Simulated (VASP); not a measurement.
The system is Mg3Fe.

```
Fe Mg
1.0
     2.93339    0.00000    0.00000
     0.00000    4.66957    0.00000
     0.00000    0.00000    5.14882
Fe Mg
1 3
Direct
  0.00000 0.00000 0.15881
  0.00000 0.50000 0.85784
  0.50000 0.50000 0.32017
  0.50000 0.00000 0.66317
```

The cell comes from a database or a generator and needn't be the stable form of this composition.

```yaml
Program: VASP 6.6.1
Task: relaxation of cell and atoms
Functional: PBE
Potentials_or_basis: VASP PAW PBE potentials, release 64 (Fe, Mg)
Cutoff: 600 eV
k_mesh: 7 × 5 × 4
Occupations: fermi-dirac, width 0.05 eV
Spin: collinear spin, ferromagnetic start
Starting_moments: "[3.0, 0.0, 0.0, 0.0] μB"
Hubbard_terms: Fe d U = 4 eV
```

At the start: pressure 7.9 GPa; volume 17.63 Å³/atom.

Question: How do energy, volume and symmetry change on relaxing?

Answer: Over 14 steps the energy falls by 69.1 meV/atom and the volume is 20.48 Å³/atom (+16.1 %); space group Pmm2 (No. 25, to 0.05 Å); moment 3.39 μB per cell.

Step by step:
```
step  energy change (eV)  largest force (eV/Å)  pressure (GPa)  volume (Å³)
   1              0.0000                0.5416            7.92        70.53
   2             -0.2591                0.1999            1.03        79.80
   3             -0.2674                0.1334           -0.28        82.37
   4             -0.2675                0.1410           -0.15        82.06
   5             -0.2720                0.1033           -0.09        81.97
   6             -0.2756                0.0108            0.15        81.68
   7             -0.2760                0.0321            0.08        81.77
   8             -0.2761                0.0278            0.08        81.76
   9             -0.2764                0.0145           -0.01        81.93
  10             -0.2764                0.0125            0.02        81.95
  11             -0.2763                0.0106           -0.06        82.00
  12             -0.2764                0.0121           -0.10        81.97
  13             -0.2764                0.0125           -0.02        81.96
  14             -0.2764                0.0077           -0.02        81.92
```

Final structure:
```
Fe Mg
1.0
     3.05531    0.00000    0.00000
     0.00000    4.99829    0.00000
     0.00000    0.00000    5.36407
Fe Mg
1 3
Direct
  0.00000 0.00000 0.16205
  0.00000 0.50000 0.84659
  0.50000 0.50000 0.33035
  0.50000 0.00000 0.66101
```

Caveat: the volume moved by over 15 % at a fixed basis, so the end points are rough; the U is typed as a test and isn't derived for this compound.

Run time: the PBE+U cell relaxation behind this (4 atoms in its input) took 20 min of wall time on one MPI rank of Intel Xeon Platinum 8375C (Ice Lake). Command: `mpirun -np 1 vasp_std > vasp.out`. The host was shared with other jobs.
